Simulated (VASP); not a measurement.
Crystal: SiRu.

```
Si Ru
1.0
     2.91612    0.00000    0.00000
     0.00000    2.91612    0.00000
     0.00000    0.00000    2.91612
Si Ru
1 1
Direct
  0.50000 0.50000 0.50000
  0.00000 0.00000 0.00000
```

The cell comes from a database or a generator and needn't be the stable form of this composition.

| Quantity | Value |
| --- | --- |
| Program | VASP 6.6.1 |
| Task | relaxation of cell and atoms |
| Functional | LDA |
| Potentials or basis | VASP PAW LDA potentials, release 64 (Si, Ru_pv) |
| Cutoff | 600 eV |
| k mesh | 14 × 14 × 14 |
| Occupations | gaussian, width 0.1 eV |
| Spin | no spin polarisation |

At the start: pressure -5.8 GPa; volume 12.40 Å³/atom.

Q: Where does the relaxation end?

A: Over 4 steps the energy falls by 4.8 meV/atom and the volume is 12.14 Å³/atom (-2.1 %); space group Pm-3m (No. 221, to 0.05 Å).

The path:
| step | energy change (eV) | largest force (eV/Å) | pressure (GPa) | volume (Å³) |
| --- | --- | --- | --- | --- |
| 1 | 0.0000 | 0.0000 | -5.82 | 24.80 |
| 2 | 0.0358 | 0.0000 | 14.33 | 23.22 |
| 3 | -0.0097 | 0.0000 | -0.10 | 24.28 |
| 4 | -0.0097 | 0.0000 | 0.03 | 24.27 |

Final structure:
```
CELL_PARAMETERS angstrom
2.89547 0.00000 0.00000
0.00000 2.89547 0.00000
0.00000 0.00000 2.89547
ATOMIC_POSITIONS crystal
Si 0.50000 0.50000 0.50000
Ru 0.00000 0.00000 0.00000
```

Run time: the LDA cell relaxation behind this (2 atoms in its input) took 40 s of wall time on one MPI rank of Intel Xeon Platinum 8488C (Sapphire Rapids). Launch command: `mpirun -np 1 vasp_std > vasp.out`. The host was shared, so the time is rough.
